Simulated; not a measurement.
GeS: what symmetry allows forces and stress to be

```
Ge S
1.0
     1.90727   -5.42931   -0.00959
     1.90727    5.42931   -0.00959
    -0.01915    0.00000    3.74219
Ge S
2 2
Cartesian
  1.9025 -3.7950 0.9260
  1.8929 3.7950 2.7970
  1.9025 -1.5777 0.9260
  1.8929 1.5777 2.7970
```

Theory: DFT PBE, scalar-relativistic, plane waves, PAW.

Cutoff 420 eV; k points 10×10×10 on the computed 4-atom cell (Γ-centred); Gaussian smearing, width 0.02 eV; no spin polarisation.

This distorted cell has space group C2/c, with 4 operations.

Problem. Without a calculation: in which directions can each atom feel a force?

Solution. A force must be left unchanged by every operation that keeps its atom in place, so it lies in the space that those operations leave fixed. Atoms that the group maps onto each other feel forces of one size.
```json
{"atom": "Ge1", "site symmetry": "2", "operations at the site": "2", "equivalent to atom": "1", "allowed force (Cartesian)": "along (0.00, 1.00, 0.00)"}
{"atom": "Ge2", "site symmetry": "2", "operations at the site": "2", "equivalent to atom": "1", "allowed force (Cartesian)": "along (0.00, 1.00, 0.00)"}
{"atom": "S3", "site symmetry": "2", "operations at the site": "2", "equivalent to atom": "3", "allowed force (Cartesian)": "along (0.00, 1.00, 0.00)"}
{"atom": "S4", "site symmetry": "2", "operations at the site": "2", "equivalent to atom": "3", "allowed force (Cartesian)": "along (0.00, 1.00, 0.00)"}
```

That leaves 2 independent force components of 12. A relaxation in this cell that keeps the symmetry moves the atoms in these directions alone.

Problem. And the stress tensor?

Solution. It must be invariant under the point group, which leaves 4 independent components: yz, xy vanish.

Problem. Do the computed values obey this?

Solution. Yes. Forces (eV/Å):
```
Ge1  0.000 -1.729  0.000
Ge2  0.000  1.729  0.000
S3   0.000  1.374  0.000
S4   0.000 -1.374  0.000
```

Stress (GPa, compression positive, xx yy zz yz xz xy): 6.72 15.19 7.77 0.00 0.98 0.00. The program imposes the same operations on density, forces and stress, so this confirms the analysis and is no independent test of the calculation.

The cell holds layers, and where no dispersion correction was added their binding is poorly described.

This form isn't the usual stable structure of the compound.

Cost: the PBE single point behind this (4 atoms in its input) needed 34 s (wall time) on one thread (processor not recorded). The program was a development build.
